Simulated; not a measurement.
## YTe: moving Te off its site

YTe, Fm-3m, a = 6.095 Å (as given, not relaxed at this level: -0.5 GPa). The structure is a COD entry; whether it is the stable form wasn't checked. The program: PBEsol, PAW, 420 eV, Γ-centred 14×14×14 mesh on 2 atoms, Gaussian smearing 0.15 eV; no spin polarisation.

```
Y Te
1.0
     0.00000    3.04750    3.04750
     3.04750    0.00000    3.04750
     3.04750    3.04750    0.00000
Y Te
1 1
Direct
  0.00000 0.00000 0.00000
  0.50000 0.50000 0.50000
```

Atom 2 (Te) moves by x along the unit vector (0.000, -0.707, -0.707), with its periodic images; all else is held. y is the free energy of the cell over the start, F the force along the path summed over the moved atoms. Symmetry makes y even in x.

```tsv
x (Å)	y (meV)	F (eV/Å)
-0.1000	?	?
-0.0500	7.32	0.29
0.0000	0.00	0.00
0.0125	0.46	-0.07
0.0250	1.83	-0.15
0.0375	4.12	-0.22
0.0625	11.44	-0.37
0.0750	16.48	-0.44
0.0875	22.44	-0.51
```

Problem. Fit y = c2 x² + c4 x⁴ to the energies of the other rows, give the force constant, and predict energy and force of the missing row.

Solution. Least squares on the rows shown. y = 2927.0 x² + 509.05 x⁴. The force constant is 2 c2 = 5.85 eV/Å² (for all images moving together, not for a lone atom). With two atoms in a cubic cell this is the optical mode at Γ (in a metal it hangs on mesh and smearing): ω = 521.5 √(2 c2/μ) = 174 cm⁻¹ for μ = 52.40 u. The force −dy/dx at the missing row is 0.59 eV/Å (computed 0.59). At x = -0.1000 the fit asked for gives 29.32 meV. The run gave 29.33 meV, so the fit is 0.01 meV too low, a small miss on the scale of the series.

Cost: 9 of the runs behind this (PBEsol single point; inputs of 2 atoms) needed 5.9 to 68 s of wall time each (median 34 s), on one thread of Arm Neoverse V1 or Arm Neoverse V2. Launch command: `dft run input.yaml --threads 1 --pin off --max-ram 2560MiB --backend cpu --events-out ev --progress --plain --runs-dir out`. The hosts were shared with other jobs. The program was a development build.
